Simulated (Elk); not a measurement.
**CsH under changes of volume**

One of the cells (32.401 Å³/atom); the others are scaled copies at fixed shape and fractional positions:

```
CELL_PARAMETERS angstrom
0.00000 3.18800 3.18800
3.18800 0.00000 3.18800
3.18800 3.18800 0.00000
ATOMIC_POSITIONS crystal
Cs 0.00000 0.00000 0.00000
H 0.50000 0.50000 0.50000
```

```yaml
Program: Elk 11.2.3 (patched build)
Functional: PBEsol
Potentials_or_basis: APW+lo converged
rgkmax: 10
k_mesh: 7 × 7 × 7
Occupations: fermi-dirac, width 0.05 eV
Spin: no spin polarisation
```

```csv
volume (Å³/atom),energy over the lowest point (meV/atom),gap on the mesh (eV)
30.457,0.00,2.34
31.105,0.26,2.36
31.753,1.32,2.39
32.401,3.10,2.41
33.049,5.53,2.43
33.697,?,?
34.345,12.11,2.46
```

What does the run at 33.697 Å³/atom give?

Energy over the lowest point 8.56 meV/atom; gap on the mesh 2.45 eV.

Worked out: A Birch-Murnaghan fit of order 3 (a polynomial in V^(-2/3)) to the other rows has its minimum at 30.58 Å³/atom with B0 = V·E''(V) = 10.1 GPa and B' = 3.8. It gives 8.55 meV/atom at 33.697 Å³/atom, against the run's 8.56. A straight line through the other rows of the gap, of slope 1.02 eV per unit of ln V (its deformation potential), gives 2.45 eV, against the run's 2.45.

Energies are extrapolated to zero smearing.

Caveats: spin-orbit coupling is left out, which moves the levels of the heavy elements; an odd mesh through Γ misses points on the zone boundary, where band edges often lie.

Time and hardware: 7 timed runs behind this (PBEsol equation of state; inputs of 2 atoms) took 80 s to 1.7 min of wall time each (median 93 s), on 2 threads of Arm Neoverse V1. Launch command: `OMP_NUM_THREADS=2 elk`. The hosts were shared, so the times are rough.
